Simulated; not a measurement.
## TiS₂: stiffness from a series of strains

```xyz
3
Lattice="3.4120 0.0000 0.0000 -1.7060 2.9549 0.0000 0.0000 0.0000 5.6950" Properties=species:S:1:pos:R:3 pbc="T T T"
Ti    0.0000    0.0000    0.0000
S     0.0000    1.9699    1.4238
S     1.7060    0.9850    4.2713
```

Atom numbers follow the list: Ti1, S2, S3.

The cell is COD entry 1537865, as deposited and not checked against the literature; nothing was relaxed. It is an old determination, and later ones may differ.

Method: DFT, PBE, all-electron LAPW, scalar-relativistic.

Sampling and basis: a Γ-centred 14×14×7 k mesh, Fermi–Dirac smearing of 0.05 eV, basis error target 1 meV/atom, no spin polarisation.

The strain is applied along the Cartesian axes of the cell as listed (the other components stay zero). Fractional coordinates are held (clamped ions).

σ is the change of stress from the unstrained cell, whose pressure is 0.41 GPa (positive in compression); in σ tension is positive, so slopes are stress–strain coefficients at that pressure. In a metal the k mesh adds noise.

Only quantities that a quadratic follows smoothly over the whole series are listed; rougher ones are left out.

```csv
εxx = εyy,σzz (GPa),σxx (GPa)
-0.0300,-4.90,-7.71
-0.0200,-3.12,-4.91
-0.0100,-1.48,-2.35
0.0000,0.00,0.00
0.0100,1.33,2.16
0.0300,3.58,5.99
```

(1) Fit the series and read off the stiffness at zero strain.

(2) One run, at εxx = εyy = 0.0200, is withheld. Predict its row.

## Answers

(1) Least-squares fits y = p0 + p1 x + p2 x² to the rows give σzz (GPa): p1 = 141, p2 = -730; σxx (GPa): p1 = 228, p2 = -960. So C13 + C23 = 141 GPa and C11 + C12 = 228 GPa, for these axes.

(2) The fits give 2.53, 4.18; the run gave 2.52, 4.15.

Time and hardware: 7 timed runs behind this (inputs of 3 atoms) took 30 to 56 s of wall time each (median 48 s), on one thread of Arm Neoverse V1 or Intel Xeon Platinum 8488C (Sapphire Rapids), where recorded. Launch command of the longest: `dft run input.yaml --threads 1 --pin off --max-ram 6144MiB --backend cpu --events-out ev --progress --plain --runs-dir out`. Some hosts were shared, and the program was a development build.
